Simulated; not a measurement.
All numbers below come from DFT PBE, scalar-relativistic, plane waves, PAW. Cutoff 420 eV, Γ-centred meshes of about 0.25 Å⁻¹ or finer for metals and 0.3 Å⁻¹ for insulators (2π included), Gaussian smearing. Collinear spin where magnetic atoms keep a moment. Cell and atoms relax within the symmetry of the start, first on a coarse mesh.

One candidate of a structure search for VF₃ was a random cell (I4mm), with a guessed size and parallel starting moments:

```
V F
1.0
    -2.27942    2.27942    2.76023
     2.27942   -2.27942    2.76023
     2.27942    2.27942   -2.76023
V F
1 3
Cartesian
  0.0000 0.0000 1.2228
  0.0000 2.2794 0.1200
  2.2794 0.0000 0.1200
  0.0000 0.0000 5.2301
```

**Question.** What does it relax into?

**Answer.** It goes from I4mm at 14.3 Å³/atom to I4mm at 17.1 Å³/atom, with ferromagnetic moments up to 1.4 μB. Conventional cell: a = 3.837 Å, c = 9.277 Å. V has 1 F at 1.79 Å and 4 F at 1.93 Å; F on a site of symmetry 2mm has 2 V at 1.93 Å; around F on a site of symmetry 4mm lies 1 V at 1.79 Å.

```cif
data_structure
_symmetry_space_group_name_H-M 'P 1'
_symmetry_Int_Tables_number 1
_cell_length_a 5.3736
_cell_length_b 5.3736
_cell_length_c 5.3736
_cell_angle_alpha 138.165
_cell_angle_beta 138.165
_cell_angle_gamma 60.650
_cell_volume 68.29
loop_
_atom_site_label
_atom_site_type_symbol
_atom_site_fract_x
_atom_site_fract_y
_atom_site_fract_z
_atom_site_occupancy
V1 V 0.08905 0.08905 0.00000 1
F1 F 0.61372 0.11372 0.50000 1
F2 F 0.11372 0.61372 0.50000 1
F3 F 0.89590 0.89590 0.00000 1
```

**Question.** Compare it with the best structure found for VF₃ at this level.

**Answer.** It lies 210 meV/atom above the lowest cell, into which a cell as deposited in COD also relaxes. That cell is of the AlF3 type. Space group R-3c (No. 167), trigonal, a = 5.294 Å, c = 13.493 Å. V is surrounded by 6 F at 1.94 Å; F has 2 V at 1.94 Å. Counting F atoms around V (those within 1.25 times the shortest such distance or 1.15 times the sum of covalent radii), the guess's end has V 5 and the lowest cell has V 6. The lowest cell has 13.6 Å³/atom and no gap on its mesh; the guess's end has none either.

Weakly bound directions are ill-defined at this level, which has no dispersion term (I4mm), and this can change margins and order among such cells. No Hubbard U is applied to the open shell of V. The magnetic state reached may not be the lowest. In such compounds a missing gap is often an artefact of a semilocal functional without U, since the open shell pins the Fermi level. The guess's end is held by its symmetry and can be a saddle point. Forms with larger cells weren't tried and may lie lower. Some structure types and database cells were kept out of the candidates from the start, so a known form may be missing.

Timing: 5 of the runs behind this (inputs of 4 to 8 atoms; 1 unconverged or failed) lasted 21 s to 2.7 min of wall time each (median 71 s), on one thread of AMD EPYC 9R45 (Zen 5). Launch command: `dft run input.yaml --threads 1 --pin off --max-ram 2560MiB --backend cpu --events-out ev --progress --plain --runs-dir out`. The hosts were shared with other jobs. The program was a development build.
